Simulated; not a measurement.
CdO2:

```
CELL_PARAMETERS angstrom
3.47623 0.00000 0.00000
-1.73811 3.01050 0.00000
0.00000 0.00000 4.14808
ATOMIC_POSITIONS crystal
Cd 0.00000 0.00000 0.00000
O 0.33333 0.66667 0.24422
O 0.66667 0.33333 0.75578
```

The cell comes from a database or a generator and needn't be the stable form of this composition.

Program: an electronic-structure code. Alike in all runs: task band structure; potentials or basis built-in PAW; cell as given; cutoff (eV) 420; smearing fermi-dirac 0.05 eV.

Q: Order these runs on this cell by their pressure, lowest first.
A. level PBEsol; spin SOC, no magnetisation; k mesh 7 × 7 × 5
B. level RPBE; spin off; k mesh 9 × 9 × 7
C. level LDA; spin SOC, no magnetisation; k mesh 7 × 7 × 5

A: C (-15.0 GPa), A (-10.6 GPa), B (-1.5 GPa).

Caveats: the PAW data sets come from PBE, with cores solved anew for the run's functional, which leaves a small shift of forces and pressure.

Runs at the PBE level aren't shown here.

Timing: 3 timed runs behind this (inputs of 3 atoms) took 3.9 to 34 s of wall time each, on 2 threads of Arm Neoverse V1. The hosts were shared, so the times are rough. The program was a development build.
